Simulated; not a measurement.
A crystal relaxed with r2SCAN+rVV10 has space group P4/nmm:1 (No. 129) and a = 4.303 Å, c = 8.375 Å.

| atom | site | x | y | z |
| --- | --- | --- | --- | --- |
| Sr | 2c | 0.0000 | 0.5000 | 0.1551 |
| H | 2a | 0.0000 | 0.0000 | 0.0000 |
| Xx | 2c | 0.0000 | 0.5000 | 0.6677 |

The r2SCAN gap is indirect, 3.71 eV (Z to M), below the direct gap of 3.74 eV at Z. A second conduction valley, at Z, lies only 30 meV higher, so their order isn't settled. The HSE06 gap is indirect, 4.09 eV (Z to M), below the direct gap of 4.20 eV at Z. Meshes: r2SCAN 6×6×4, HSE06 4×4×2. r2SCAN's ε∞ is 4.0 in all directions.

Problem. Which element is Xx?
A. Cl
B. Br
C. I
D. F

Solution. C. Xx is I: a 6-atom cell of SrHI started from a crystallographic database with hydrogen sites as listed. Sr is surrounded by 4 H at 2.51 Å and 4 I at 3.38 Å; H is surrounded by 4 Sr at 2.51 Å and 4 I at 3.52 Å; I is surrounded by 4 Sr at 3.38 Å and 4 H at 3.52 Å.

Spin-unpolarised throughout; all numbers are computed.

No spin-orbit coupling is included; it can move band edges with weight on the heavy atoms by tenths of an eV.

The meshes of the hybrids are coarse, so their gaps aren't converged to the digits shown.

For a response run the program warns that the ground state's bands aren't all converged, so ε∞ carries an extra error.

Cost: 8 timed runs behind this (inputs of 6 atoms) took 3.7 to 63 s of wall time each (median 30 s), on 2 threads of AMD EPYC 7R13 (Zen 3), plus one NVIDIA H100 GPU for 3 of the runs. Among them: r2SCAN single point, 7.2 s on 2 threads; r2SCAN+rVV10 relaxation, 63 s on 2 threads. Each time covers all that its run computed. The hosts were shared, so the times are rough. The program was a development build.
